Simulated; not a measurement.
**CdCl2: a listed cell, distorted in several ways**

Aim: see how energy, forces, stress and gap of CdCl2 answer to swapped elements, distortions that keep the symmetry, other functionals. Nothing is relaxed unless a step says so.

Program: an electronic-structure code. Level of theory: DFT PBE, scalar-relativistic, plane waves, PAW. These are calculated values, not measurements.

1 further run of the same task is left out (set aside as unsound or not needed).

### Step 1. The system as given

Symmetry: R-3m, No. 166, trigonal system. The conventional cell has a = 3.853 Å, b = 3.853 Å, c = 17.458 Å, α = 90.00°, β = 90.00°, γ = 120.00°. Cd (site symmetry -3m) has 6 Cl at 2.66 Å as nearest neighbours. Around Cl (site symmetry 3m) lie 3 Cd at 2.66 Å.

Coordinates:

```cif
data_structure
_symmetry_space_group_name_H-M 'P 1'
_symmetry_Int_Tables_number 1
_cell_length_a 6.2300
_cell_length_b 6.2300
_cell_length_c 6.2300
_cell_angle_alpha 36.030
_cell_angle_beta 36.030
_cell_angle_gamma 36.030
_cell_volume 74.83
loop_
_atom_site_label
_atom_site_type_symbol
_atom_site_fract_x
_atom_site_fract_y
_atom_site_fract_z
_atom_site_occupancy
Cd1 Cd 0.00000 0.00000 0.00000 1
Cl1 Cl 0.75000 0.75000 0.75000 1
Cl2 Cl 0.25000 0.25000 0.25000 1
```

The structure comes from the Crystallography Open Database.

### Step 2. Another functional, on a distorted cell: r2SCAN

Against the listed cell: strain xx, yy, zz, yz, xz, xy = +1.1, +1.1, +1.1, +0.0, +0.0, +0.0 %.

input.yaml reads:

```yaml
crystal:
  lattice:
    - [1.9487311075, 1.1251004295, 5.8856664553]
    - [-1.9487311075, 1.1251004295, 5.8856664553]
    - [0.0, -2.250200859, 5.8856664553]
  atoms:
    - { symbol: Cd, position: [0.0, 0.0, 0.0] }
    - { symbol: Cl, position: [0.75, 0.75, 0.75] }
    - { symbol: Cl, position: [0.25, 0.25, 0.25] }
basis:
  ecutwfc: 500
kpoints:
  mp_grid: { grid: [9, 9, 9] }
hamiltonian:
  xc: r2scan
scf:
  occupations: { method: gaussian, width: 0.02 }
output:
  forces: true
  stress: true
  eigenvalues: true
```

Run with:

```console
> dft run input.yaml --threads 1 --pin off --max-ram 1331MiB --backend cpu --events-out ev --progress --plain --runs-dir out
```

The program printed:

```text
Warning: RAYON_NUM_THREADS=1 ignored (pool sized by the plan → 1); use --threads N
basis.fft_grid_basis auto: the FFT boxes are laid along the combinations [[1, 0, -1], [0, 1, -1], [0, 0, 1]] of the cell's own vectors, 3.897, 3.897 and 6.301 Å long. The dense box has 30×30×48 points. Along the cell's own vectors, as sized, it would have 48×48×48, 2.56 times as many. Of the 12 symmetry operations that the crystal satisfies within crystal.symmetry.tolerance (time reversal apart; of a slab, those that keep its plane) the dense box along the cell's own vectors carries 12, and the one as laid loses 8 of those. basis.fft_grid_basis: typed keeps the cell's own vectors: state it where this run's energies or levels are differenced outside the engine with another run's, or held beside a run that keeps those vectors.
Engine: dft, x86_64-unknown-linux-gnu
Pseudopotentials: kind: paw
Pseudopotential: Cd, paw, valence charge 20, recommended cutoff 500 eV (meta_gga), Cd.paw
Pseudopotential: Cl, paw, valence charge 7, recommended cutoff 500 eV (meta_gga), Cl.paw
Functional definition: r2SCAN
  parameter k0 = 0.174
  parameter k1 = 0.065
  parameter a1 = 4.9479
  exchange = r2scan_x(k0 = k0, k1 = k1, a1 = a1)
  correlation = r2scan_c
Crystal: 3 atoms, lattice volume = 77.427 Å³
Basis set: ecut = 500 eV, 1965 PW (Γ), FFT grids on a1−a3, a2−a3, a3, exchange–correlation on 120×120×192 points (64 copies of the dense FFT grid, shifted against one another)
Bands: 21, of which v1, the nominal top of the filled ones, is band 17 counted from 1 (16 counted from 0)
Symmetry: 12 space group operations
Space group: R-3m (ITA 166), of the structure as read, at distance tolerance 4.3e-5 Å
k-points: 85 of 729
Non-local potential: Cd, projectors of the file, l = 0: 3, l = 1: 2, l = 2: 2, l = 3: 1
Non-local potential: Cl, projectors of the file, l = 0: 2, l = 1: 2, l = 2: 2
PAW form: soft (Blöchl's): semilocal exchange-correlation on the pseudo side does not see the compensation charge
PAW frozen core: Cd, regenerated for the run's functional (the file was generated under x = pbe(κ = 0.804, μ = 0.2195149727645171), c = pbe(β = 0.06672455060314922))
PAW frozen core: Cl, regenerated for the run's functional (the file was generated under x = pbe(κ = 0.804, μ = 0.2195149727645171), c = pbe(β = 0.06672455060314922))
PAW one-centre angular grid: Cd, 590 points (default); XC on 160 Gauss nodes
PAW one-centre angular grid: Cl, 302 points (default); XC on 160 Gauss nodes
Initial density: superposition of atomic densities (neutral atoms: chi_scale 0, normalization atom), corrected by the library's trained network
Initial wavefunctions: pseudopotential atomic-orbital guess
Functional: x = r2scan, c = r2scan; τ floored in thin density (d = 2e-4 eV/Å³)
SCF iter   1: F=—  HF=-10439.306058 eV  |F-HF|=—  |Δ(HF+E_count)|=         —  Δρ=5.81e-3  dr2=1.58e-2  dr2_τ=2.19e-2  ethr=1.77e-3  ⟨swp⟩=6.2  Hψ=8522  notcnv=0
preconditioner: auto → Resta (q_TF=auto, 2.379 Å⁻¹)  ε∞=3.6  [insulator: Δε(μ)=3.885 eV  Ē_g=13.357 eV  σ=0.020 eV  W_gap=1.00  n_scr=22 (ndim 8)  ℏωp=21.5 eV  f_vac=0.133  D(μ)=0.00/eV (n_scr^D=0)  ε∞_Penn≈3.6]
SCF iter   2: F=—  HF=-10439.317551 eV  |F-HF|=—  |Δ(HF+E_count)|=   1.15e-2  Δρ=3.36e-3  dr2=5.38e-3  dr2_τ=5.83e-4  ethr=4.66e-5  ⟨swp⟩=2.2  Hψ=3441  notcnv=0
SCF iter   3: F=—  HF=-10439.318119 eV  |F-HF|=—  |Δ(HF+E_count)|=   5.67e-4  Δρ=2.71e-4  dr2=7.83e-5  dr2_τ=1.17e-5  ethr=1.58e-5  ⟨swp⟩=2.5  Hψ=3076  notcnv=0
SCF iter   4: F=—  HF=-10439.318157 eV  |F-HF|=—  |Δ(HF+E_count)|=   3.86e-5  Δρ=1.02e-4  dr2=9.08e-6  dr2_τ=2.96e-7  ethr=2.30e-7  ⟨swp⟩=2.5  Hψ=2776  notcnv=0
SCF iter   5: F=—  HF=-10439.318163 eV  |F-HF|=—  |Δ(HF+E_count)|=   5.62e-6  Δρ=2.83e-5  dr2=5.49e-7  dr2_τ=2.82e-8  ethr=2.67e-8  ⟨swp⟩=2.1  Hψ=2657  notcnv=0
SCF iter   6: F=-10439.318163 eV  HF=-10439.318163 eV  |F-HF|=4.16e-8  |Δ(HF+E_count)|=   3.10e-7  Δρ=1.05e-5  dr2=8.19e-8  dr2_τ=3.94e-9  ethr=2.94e-10  ⟨swp⟩=5.0  Hψ=7788  notcnv=0
SCF 1 converged in 6 iterations: F = -10439.318163 eV  dr2 = 8.19e-8
SCF converged after 6 iterations
Free energy (F): -10439.318163 eV
Harris-Foulkes:  -10439.318163 eV  (|F-HF|=4.16e-8)
Internal energy: -10439.318163 eV  (E = F + TS)
E sigma→0 (E₀):  -10439.318163 eV
Fermi energy:    5.040245 eV
--- Per-component energies (eV) ---
  E_band       = -614.532309
  E_kinetic    = 825.064066
  E_local      = -5030.082595  (includes V_loc(G=0)·N_el)
  E_nonlocal   = 93.422537
  E_hartree    = 2266.876706
  E_xc         = -375.009919
  E_vxc        = -512.532628  (∫ρ·V_xc dr)
  E_paw        = -5441.209465  (= ΣΔE_a)
  E_vpaw       = -555.186522  (= ΣTr[D̂ρ^β])
  E_aug_tail   = 0.000078  (compensation charges beyond the density's cutoff)
  E_vtau       = 31.010928  (kinetic-family band-sum trace: ∫τ·v_τ [+ j·A + Jᵃ·Aᵃ] dr)
  E_ewald      = -2777.541986
  E_core_change = -0.837584  (= ΣΔE_core)
  E_smearing   = -0.000000  (= −TS)
  E_closure    = -0.000000  (closes the sum)
  Σ components = -10439.318163   (vs F -10439.318163, Δ=0.00e0)
--- Forces (eV/Å), atoms counted from 1 ---
  atom   1  Cd    -0.00000000     0.00000000    -0.00000000
  atom   2  Cl    -0.00000000    -0.00000000    -0.40899678
  atom   3  Cl     0.00000000     0.00000000     0.40899678
  max |Σ_I F_I| component: 6.59e-30 eV/Å
--- Stress (GPa, compression-positive) ---
       -1.942303       0.000000       0.000000
        0.000000      -1.942303      -0.000000
        0.000000      -0.000000      -1.735972
  P = ⅓ Tr σ = -1.8735 GPa (-18.735 kbar)
--- Band table (eV; the first three rows and the last of 85) ---
  k-point 0: bands = ["-99.8336", "-60.0131", "-60.0126", "-60.0126", "-11.0544", "-10.3920", "-3.6046", "-3.6046", "-3.4544", "-3.2492", "-3.2492", "0.1862", "2.5065", "2.5065", "2.8538", "2.8538", "2.9243", "6.9917", "9.8738", "12.7723", "12.7723"]
  k-point 1: bands = ["-99.8336", "-60.0131", "-60.0127", "-60.0126", "-11.0041", "-10.3961", "-3.5836", "-3.5688", "-3.4261", "-3.2581", "-3.2512", "0.2245", "2.1541", "2.4229", "2.5662", "2.8317", "2.9600", "7.3877", "10.2686", "12.1678", "12.9597"]
  k-point 2: bands = ["-99.8336", "-60.0131", "-60.0131", "-60.0127", "-10.8712", "-10.4078", "-3.5409", "-3.4936", "-3.3430", "-3.2771", "-3.2428", "0.3025", "1.5217", "2.0003", "2.2040", "2.7887", "2.8833", "8.1177", "10.9604", "11.7577", "13.3669"]
  k-point 84: bands = ["-99.8336", "-60.0131", "-60.0127", "-60.0126", "-10.8383", "-10.5881", "-3.5800", "-3.5761", "-3.3890", "-3.2583", "-3.2509", "0.6607", "1.8817", "2.2418", "2.2787", "2.7749", "2.9733", "8.1830", "10.3311", "12.7079", "13.2241"]
```

Run time: 27 s. Hardware: 1 thread of an x86-64 CPU, shared host; peak memory 0.64 GiB.

### Step 3. Substitution of an element, cell strained: Cl → Br, first probe

What differs from the listed cell: Br takes all sites of Cl, and lengths are scaled by 1.062 as a first guess of the size; strain xx, yy, zz, yz, xz, xy = +4.4, +4.4, +4.4, +0.0, +0.0, +0.0 %.

input.yaml reads:

```yaml
crystal:
  lattice:
    - [2.1363763312, 1.2334374499, 6.4524030328]
    - [-2.1363763312, 1.2334374499, 6.4524030328]
    - [0.0, -2.4668748998, 6.4524030328]
  atoms:
    - { symbol: Cd, position: [0.0, 0.0, 0.0] }
    - { symbol: Br, position: [0.75, 0.75, 0.75] }
    - { symbol: Br, position: [0.25, 0.25, 0.25] }
basis:
  ecutwfc: 420
kpoints:
  mp_grid: { grid: [6, 6, 6] }
hamiltonian:
  xc: pbe
scf:
  occupations: { method: gaussian, width: 0.1 }
output:
  forces: true
  stress: true
  eigenvalues: true
```

Run with:

```console
> dft run input.yaml --threads 1 --pin off --max-ram 1331MiB --backend cpu --events-out ev --progress --plain --runs-dir out
```

The program printed:

```text
[... 32 lines left out ...]
SCF 1 converged in 6 iterations: F = -13823.296849 eV  dr2 = 6.16e-8
SCF converged after 6 iterations
Free energy (F): -13823.296849 eV
Harris-Foulkes:  -13823.296849 eV  (|F-HF|=1.60e-8)
Internal energy: -13823.296849 eV  (E = F + TS)
E sigma→0 (E₀):  -13823.296849 eV
Fermi energy:    3.568440 eV
--- Per-component energies (eV) ---
  E_band       = -623.156311
  E_kinetic    = 766.757788
  E_local      = -5327.333769  (includes V_loc(G=0)·N_el)
  E_nonlocal   = 175.208805
  E_hartree    = 2376.452712
  E_xc         = -702.216192
  E_vxc        = -424.087820  (∫ρ·V_xc dr)
  E_paw        = -8578.585210  (= ΣΔE_a)
  E_vpaw       = -566.610281  (= ΣTr[D̂ρ^β])
  E_aug_tail   = 0.000013  (compensation charges beyond the density's cutoff)
  E_ewald      = -2533.580995
  E_smearing   = -0.000000  (= −TS)
  E_closure    = -0.000000  (closes the sum)
  Σ components = -13823.296849   (vs F -13823.296849, Δ=0.00e0)
--- Forces (eV/Å), atoms counted from 1 ---
  atom   1  Cd    -0.00000000     0.00000000     0.00000000
  atom   2  Br     0.00000000     0.00000000    -0.63658827
  atom   3  Br     0.00000000    -0.00000000     0.63658827
  max |Σ_I F_I| component: 6.57e-32 eV/Å
--- Stress (GPa, compression-positive) ---
       -3.741094       0.000000       0.000000
        0.000000      -3.741094      -0.000000
        0.000000      -0.000000      -2.519185
  P = ⅓ Tr σ = -3.3338 GPa (-33.338 kbar)
--- Band table (eV; the first three rows and the last of 32) ---
  k-point 0: bands = ["-98.3778", "-59.4587", "-59.4492", "-59.4492", "-10.7857", "-10.3825", "-4.4202", "-4.4202", "-4.3318", "-4.2541", "-4.2541", "-0.3318", "2.0683", "2.0683", "2.1836", "2.1836", "2.4318", "4.6534", "7.6945", "9.9734", "9.9734"]
  k-point 1: bands = ["-98.3778", "-59.4587", "-59.4493", "-59.4492", "-10.7183", "-10.3835", "-4.4022", "-4.3795", "-4.3075", "-4.2618", "-4.2505", "-0.2545", "1.3921", "1.7434", "1.8643", "2.1842", "2.3878", "5.3784", "8.3664", "9.1933", "10.2708"]
  k-point 2: bands = ["-98.3778", "-59.4587", "-59.4494", "-59.4493", "-10.5693", "-10.3940", "-4.3839", "-4.3332", "-4.2654", "-4.2359", "-4.2235", "-0.2486", "0.7217", "1.1630", "1.5473", "2.1183", "2.1260", "5.9138", "8.6512", "10.0106", "10.6993"]
  k-point 31: bands = ["-98.3778", "-59.4587", "-59.4492", "-59.4492", "-10.6676", "-10.5147", "-4.4191", "-4.4191", "-4.3207", "-4.2540", "-4.2540", "0.0675", "1.4671", "1.9465", "1.9465", "2.2988", "2.2988", "5.6795", "7.5891", "10.1685", "10.1685"]
```

Wall time 6.7 s (1 thread of an x86-64 CPU, shared host); peak memory 0.39 GiB.

### Step 4. One element swapped, cell strained: Cl → Br

input.yaml, as its differences from that of step 3:

```diff
@@ -12,3 +12,3 @@
 kpoints:
-  mp_grid: { grid: [6, 6, 6] }
+  mp_grid: { grid: [9, 9, 9] }
 hamiltonian:
@@ -16,3 +16,3 @@
 scf:
-  occupations: { method: gaussian, width: 0.1 }
+  occupations: { method: gaussian, width: 0.02 }
 output:
@@ -21 +21,2 @@
   eigenvalues: true
+  populations: true
```

Run with:

```console
> dft run input.yaml --threads 1 --pin off --max-ram 1331MiB --backend cpu --events-out ev --progress --plain --runs-dir out
```

The program printed:

```text
Warning: RAYON_NUM_THREADS=1 ignored (pool sized by the plan → 1); use --threads N
basis.fft_grid_basis auto: the FFT boxes are laid along the combinations [[1, 0, -1], [0, 1, -1], [0, 0, 1]] of the cell's own vectors, 4.273, 4.273 and 6.908 Å long. The dense box has 30×30×48 points. Along the cell's own vectors, as sized, it would have 48×48×48, 2.56 times as many. Of the 12 symmetry operations that the crystal satisfies within crystal.symmetry.tolerance (time reversal apart; of a slab, those that keep its plane) the dense box along the cell's own vectors carries 12, and the one as laid loses 8 of those. basis.fft_grid_basis: typed keeps the cell's own vectors: state it where this run's energies or levels are differenced outside the engine with another run's, or held beside a run that keeps those vectors.
[... 2 set-up lines as earlier in the session ...]
Pseudopotential: Cd, paw, valence charge 20, recommended cutoff 420 eV (normal), Cd.paw
Pseudopotential: Br, paw, valence charge 7, recommended cutoff 420 eV (normal), Br.paw
Functional definition: PBE
  parameter kappa = 0.804
  parameter beta = 0.06672455060314922
  exchange = pbe_x(kappa = kappa, mu = beta*pi^2/3)
  correlation = pbe_c(beta = beta)
Crystal: 3 atoms, lattice volume = 102.016 Å³
Basis set: ecut = 420 eV, 1995 PW (Γ), FFT grids on a1−a3, a2−a3, a3, exchange–correlation on 60×60×96 points (8 copies of the dense FFT grid, shifted against one another)
Bands: 21, of which v1, the nominal top of the filled ones, is band 17 counted from 1 (16 counted from 0)
[... 1 set-up line as earlier in the session ...]
Space group: R-3m (ITA 166), of the structure as read, at distance tolerance 4.7e-5 Å
k-points: 85 of 729
[... 1 set-up line as earlier in the session ...]
Non-local potential: Br, projectors of the file, l = 0: 2, l = 1: 2, l = 2: 2
[... 1 set-up line as earlier in the session ...]
PAW one-centre angular grid: Cd, 590 points (default); XC on 64 Gauss nodes
PAW one-centre angular grid: Br, 110 points (default); XC on 64 Gauss nodes
[... 2 set-up lines as earlier in the session ...]
Functional: x = pbe(κ = 0.804, μ = 0.2195149727645171), c = pbe(β = 0.06672455060314922)
SCF iter   1: F=—  HF=-13823.296059 eV  |F-HF|=—  |Δ(HF+E_count)|=         —  Δρ=4.24e-4  dr2=1.01e-4  ethr=1.77e-3  ⟨swp⟩=6.4  Hψ=8935  notcnv=0
preconditioner: auto → Resta (q_TF=auto, 2.272 Å⁻¹)  ε∞=3.7  [insulator: Δε(μ)=2.180 eV  Ē_g=11.379 eV  σ=0.020 eV  W_gap=1.00  n_scr=22 (ndim 8)  ℏωp=18.7 eV  f_vac=0.133  D(μ)=0.00/eV (n_scr^D=0)  ε∞_Penn≈3.7]
SCF iter   2: F=—  HF=-13823.296938 eV  |F-HF|=—  |Δ(HF+E_count)|=   8.79e-4  Δρ=2.72e-4  dr2=1.03e-4  ethr=2.98e-7  ⟨swp⟩=4.0  Hψ=5609  notcnv=0
SCF iter   3: F=—  HF=-13823.296988 eV  |F-HF|=—  |Δ(HF+E_count)|=   4.97e-5  Δρ=1.22e-4  dr2=1.01e-5  ethr=2.98e-7  ⟨swp⟩=2.0  Hψ=2289  notcnv=0
SCF iter   4: F=—  HF=-13823.297013 eV  |F-HF|=—  |Δ(HF+E_count)|=   2.49e-5  Δρ=3.33e-5  dr2=1.78e-6  ethr=2.97e-8  ⟨swp⟩=2.1  Hψ=2882  notcnv=0
SCF iter   5: F=—  HF=-13823.297015 eV  |F-HF|=—  |Δ(HF+E_count)|=   2.04e-6  Δρ=1.99e-5  dr2=6.60e-7  ethr=5.24e-9  ⟨swp⟩=2.0  Hψ=2681  notcnv=0
SCF iter   6: F=-13823.297015 eV  HF=-13823.297015 eV  |F-HF|=1.33e-8  |Δ(HF+E_count)|=   2.79e-7  Δρ=6.65e-6  dr2=9.38e-8  ethr=2.94e-10  ⟨swp⟩=3.6  Hψ=7485  notcnv=0
SCF 1 converged in 6 iterations: F = -13823.297015 eV  dr2 = 9.38e-8
SCF converged after 6 iterations
Free energy (F): -13823.297015 eV
Harris-Foulkes:  -13823.297015 eV  (|F-HF|=1.33e-8)
Internal energy: -13823.297015 eV  (E = F + TS)
E sigma→0 (E₀):  -13823.297015 eV
Fermi energy:    3.562236 eV
--- Per-component energies (eV) ---
  E_band       = -623.155769
  E_kinetic    = 766.756483
  E_local      = -5327.328786  (includes V_loc(G=0)·N_el)
  E_nonlocal   = 175.208141
  E_hartree    = 2376.448598
  E_xc         = -702.215624
  E_vxc        = -424.087132  (∫ρ·V_xc dr)
  E_paw        = -8578.584844  (= ΣΔE_a)
  E_vpaw       = -566.610019  (= ΣTr[D̂ρ^β])
  E_aug_tail   = 0.000013  (compensation charges beyond the density's cutoff)
  E_ewald      = -2533.580995
  E_smearing   = -0.000000  (= −TS)
  E_closure    = -0.000000  (closes the sum)
  Σ components = -13823.297015   (vs F -13823.297015, Δ=0.00e0)
--- Forces (eV/Å), atoms counted from 1 ---
  atom   1  Cd     0.00000000     0.00000000     0.00000000
  atom   2  Br     0.00000000     0.00000000    -0.63650041
  atom   3  Br     0.00000000    -0.00000000     0.63650041
  max |Σ_I F_I| component: 4.93e-31 eV/Å
--- Stress (GPa, compression-positive) ---
       -3.742725       0.000000       0.000000
        0.000000      -3.742725      -0.000000
        0.000000      -0.000000      -2.519115
  P = ⅓ Tr σ = -3.3349 GPa (-33.349 kbar)
--- Band table (eV; the first three rows and the last of 85) ---
  k-point 0: bands = ["-98.3777", "-59.4585", "-59.4491", "-59.4491", "-10.7859", "-10.3827", "-4.4200", "-4.4200", "-4.3317", "-4.2539", "-4.2539", "-0.3319", "2.0682", "2.0682", "2.1834", "2.1834", "2.4317", "4.6533", "7.6944", "9.9734", "9.9734"]
  k-point 1: bands = ["-98.3777", "-59.4585", "-59.4491", "-59.4491", "-10.7547", "-10.3830", "-4.4110", "-4.4004", "-4.3207", "-4.2578", "-4.2530", "-0.2933", "1.6906", "1.9628", "1.9740", "2.1925", "2.4237", "5.0445", "8.0384", "9.4532", "10.1181"]
  k-point 2: bands = ["-98.3777", "-59.4585", "-59.4491", "-59.4491", "-10.6725", "-10.3853", "-4.3933", "-4.3571", "-4.2885", "-4.2654", "-4.2447", "-0.2210", "1.1168", "1.4931", "1.7544", "2.1657", "2.3256", "5.6671", "8.5616", "9.2592", "10.4377"]
  k-point 84: bands = ["-98.3777", "-59.4585", "-59.4491", "-59.4491", "-10.6436", "-10.5058", "-4.4098", "-4.4028", "-4.3110", "-4.2578", "-4.2529", "-0.0098", "1.4820", "1.7927", "1.8445", "2.1586", "2.3109", "5.7678", "7.9544", "9.9086", "10.2673"]
--- Löwdin populations: 3 sites ---
  site symbol       q [e]
     0     Cd     18.7708
     1     Br      7.5231
     2     Br      7.5231
  spilling = 0.005386 (of n_electrons = 34.000000)
```

It took 20 s on 1 thread of an x86-64 CPU, shared host; peak memory 0.45 GiB.

Per atom:

| atom | Löwdin electrons |
| --- | --- |
| Cd1 | 18.77 |
| Br2 | 7.52 |
| Br3 | 7.52 |

The Löwdin counts miss 0.18 of the 34 electrons, which the atomic orbitals do not span, so they are no charges.

(Continued in part 2 of 2.)
